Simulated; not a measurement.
Input and command of a calculation (plane waves; scalar-relativistic PAW potentials unless the input names others):

```yaml
crystal:
  lattice:
    - [0.0, -5.7817548918, 0.0]
    - [5.0071466148, -2.8908774459, 0.0]
    - [0.0, -1.9272516306, 8.3274397803]
  atoms:
    - { symbol: Al, position: [0.2060438328, 0.3339814488, 0.3849762585] }
    - { symbol: Al, position: [0.873358615, -0.0006481155, 0.3849762585] }
    - { symbol: Al, position: [0.7832959035, 0.6666666667, 0.5916488099] }
    - { symbol: Al, position: [0.470683314, 0.3537930107, 0.5902784239] }
    - { symbol: Al, position: [0.1578096581, 0.9795403226, 0.5902784239] }
    - { symbol: Al, position: [0.3612476924, 0.6666666667, 0.8961684181] }
    - { symbol: Al, position: [0.0451699152, 0.3298569098, 0.8751725244] }
    - { symbol: Al, position: [0.7083601583, 1.0034764236, 0.8751725244] }
    - { symbol: Al, position: [0.9321570566, 0.6666666667, 0.1330807176] }
    - { symbol: Al, position: [0.6324816699, 0.3358990821, 0.1301965541] }
    - { symbol: Al, position: [0.3017140853, -0.0025657488, 0.1301965541] }
    - { symbol: C, position: [0.4423549461, 0.6666666667, 0.6735587439] }
    - { symbol: C, position: [0.1190070341, 0.3330011364, 0.6462485777] }
    - { symbol: C, position: [0.7853415038, 1.0003321969, 0.6462485777] }
    - { symbol: C, position: [0.8972727149, 0.6666666667, 0.3525309496] }
    - { symbol: C, position: [0.5509280171, 0.3192417213, 0.3509784085] }
    - { symbol: C, position: [0.2035030717, 1.014091612, 0.3509784085] }
    - { symbol: C, position: [0.6686865007, 0.6666666667, 0.0008557441] }
    - { symbol: C, position: [0.3311524255, 0.3282050621, 0.0033391577] }
    - { symbol: C, position: [0.9926908209, 0.0051282713, 0.0033391577] }
total_charge: -3
basis:
  ecutwfc: 420
kpoints:
  mp_grid: { grid: [4, 4, 4] }
hamiltonian:
  xc: pbesol
scf:
  occupations: { method: gaussian, width: 0.05 }
  convergence: { dr2_threshold: 1.0e-06 }
output:
  forces: true
  eigenvalues: true
  stress: true
```

```bash
dft run input.yaml --threads 4 --pin off --max-ram 9216MiB --backend cpu --events-out ev --progress --plain --runs-dir out
```

Abridged log:
```
Warning: scf.convergence.dr2_threshold = 1e-6 eV is looser than this run's default, which is 1e-7 eV or tighter. The error in the forces grows as the threshold's square root, so leave the key out unless less accurate forces are enough
Warning: output.stress: scf.convergence.dr2_threshold = 1e-6 eV is looser than the 2e-9 eV advised for a printed stress (1e-10 eV for each atom of the cell: 20). ...
Pseudopotentials: kind: paw
Pseudopotential: Al, paw, valence charge 3, recommended cutoff 420 eV (normal)
Pseudopotential: C, paw, valence charge 4, recommended cutoff 420 eV (normal)
Functional definition: PBEsol
Crystal: 20 atoms, lattice volume = 241.080 Å³
Basis set: ecut = 420 eV, 4703 PW (Γ), exchange–correlation on 80×80×120 points (8 copies of the dense FFT grid, shifted against one another)
Bands: 56, of which v1, the nominal top of the filled ones, is band 36 counted from 1 (35 counted from 0)
Symmetry: 2 space group operations
Space group: Cm (ITA 8), of the structure as read, at distance tolerance 6.2e-5 Å
k-points: 24 of 64 (time reversal used)
Initial density: superposition of atomic densities (neutral atoms scaled as one to the charged cell's electrons: chi_scale 0, normalization atom), corrected by the library's trained network
Initial wavefunctions: pseudopotential atomic-orbital guess
Functional: x = pbesol(κ = 0.804, μ = 0.12345679), c = pbesol(β = 0.046)
SCF iter   1: F=—  HF=-7964.283990 eV  |F-HF|=—  |Δ(HF+E_count)|=         —  Δρ=3.20e-2  dr2=3.98e0  ethr=1.77e-3  ⟨swp⟩=6.2  Hψ=6517  notcnv=0  defer=159
SCF iter   2: F=—  HF=-7963.194566 eV  |F-HF|=—  |Δ(HF+E_count)|=    1.09e0  Δρ=8.83e-3  dr2=3.49e-1  ethr=1.77e-3  ⟨swp⟩=2.6  Hψ=2576  notcnv=0  defer=313
SCF iter   3: F=—  HF=-7963.100605 eV  |F-HF|=—  |Δ(HF+E_count)|=   9.40e-2  Δρ=3.62e-3  dr2=6.94e-2  ethr=4.84e-4  ⟨swp⟩=2.8  Hψ=1927  notcnv=0  defer=313
SCF iter   4: F=—  HF=-7963.077841 eV  |F-HF|=—  |Δ(HF+E_count)|=   2.28e-2  Δρ=1.21e-3  dr2=5.07e-3  ethr=9.64e-5  ⟨swp⟩=3.1  Hψ=1977  notcnv=0  defer=49
automatic band count: iteration 4 solves 45 bands in place of 56: the levels show a gap, and the empty bands left out lie too high to hold charge; the band table lists the bands solved (type scf.n_extra_bands for more)
SCF iter   5: F=—  HF=-7963.076937 eV  |F-HF|=—  |Δ(HF+E_count)|=   9.04e-4  Δρ=3.79e-4  dr2=3.60e-4  ethr=7.04e-6  ⟨swp⟩=2.2  Hψ=1943  notcnv=0  defer=44
SCF iter   6: F=—  HF=-7963.077208 eV  |F-HF|=—  |Δ(HF+E_count)|=   2.71e-4  Δρ=7.81e-5  dr2=1.98e-5  ethr=5.00e-7  ⟨swp⟩=2.9  Hψ=1987  notcnv=0  defer=25
automatic band count: iteration 6 solves 44 bands in place of 45: the levels show a gap, and the empty bands left out lie too high to hold charge; the band table lists the bands solved (type scf.n_extra_bands for more)
SCF iter   7: F=—  HF=-7963.077210 eV  |F-HF|=—  |Δ(HF+E_count)|=   2.24e-6  Δρ=3.25e-5  dr2=3.52e-6  ethr=2.75e-8  ⟨swp⟩=2.2  Hψ=1770  notcnv=0  defer=25
SCF iter   8: F=-7963.077210 eV  HF=-7963.077210 eV  |F-HF|=2.45e-8  |Δ(HF+E_count)|=   3.85e-7  Δρ=6.85e-6  dr2=1.41e-7  ethr=1.39e-9  ⟨swp⟩=10.5  Hψ=4693  notcnv=0
SCF 1 converged in 8 iterations: F = -7963.077210 eV  dr2 = 1.41e-7
SCF converged after 8 iterations
Free energy (F): -7963.077210 eV
Harris-Foulkes:  -7963.077210 eV  (|F-HF|=2.45e-8)
Internal energy: -7963.077209 eV  (E = F + TS)
E sigma→0 (E₀):  -7963.077209 eV
Entropy (-TS):   -0.000001 eV ( 0.000 meV/atom)
Fermi energy:    8.254302 eV
--- Forces (eV/Å), atoms counted from 1 ---
  atom   1  Al     0.00136233     0.00643168    -0.00037606
  atom   2  Al    -0.00136233     0.00643168    -0.00037606
  atom   3  Al     0.00000000     0.00479716    -0.00550054
  atom   4  Al     0.00366249    -0.00093170    -0.00724236
  atom   5  Al    -0.00366249    -0.00093170    -0.00724236
  atom   6  Al     0.00000000     0.00417007     0.01695072
  atom   7  Al     0.00191623     0.00074346     0.01439281
  atom   8  Al    -0.00191623     0.00074346     0.01439281
  atom   9  Al     0.00000000    -0.00304993     0.00209897
  atom  10  Al    -0.00014994    -0.00390730    -0.01436889
  atom  11  Al     0.00014994    -0.00390730    -0.01436889
  atom  12  C      0.00000000     0.00288007    -0.00862301
  atom  13  C     -0.00472536    -0.00218288    -0.00604752
  atom  14  C      0.00472536    -0.00218288    -0.00604752
  atom  15  C      0.00000000    -0.00591707     0.00394304
  atom  16  C      0.00016077    -0.00248617     0.01165232
  atom  17  C     -0.00016077    -0.00248617     0.01165232
  atom  18  C      0.00000000     0.00433234    -0.00054662
  atom  19  C     -0.00169970    -0.00125444    -0.00209972
  atom  20  C      0.00169970    -0.00125444    -0.00209972
--- Stress (GPa, compression-positive) ---
      -11.720509       0.000000       0.000000
        0.000000     -11.526935      -0.257488
        0.000000      -0.257478     -10.365104
  P = ⅓ Tr σ = -11.2042 GPa (-112.042 kbar)
```

Apart from outputs, empty bands and the relaxation, which only the reference makes, the input differs from a reference run on usual settings in scf.convergence.dr2_threshold: not typed → 1e-06. The reference, at the same geometry, ended its own course with pressure -11.20 GPa (with the neutralising background of the charged cell), largest force 0.017 eV/Å, gap on the mesh 0.28 eV. This run converged in 8 SCF iterations with an energy at zero smearing within 0.01 meV/atom of the reference's, pressure -11.20 GPa (with the neutralising background of the charged cell), largest force 0.017 eV/Å, gap on the mesh 0.28 eV.

Time: 7.6 s on 4 threads of Arm Neoverse V1, with other jobs on the host, peak memory 0.7 GiB.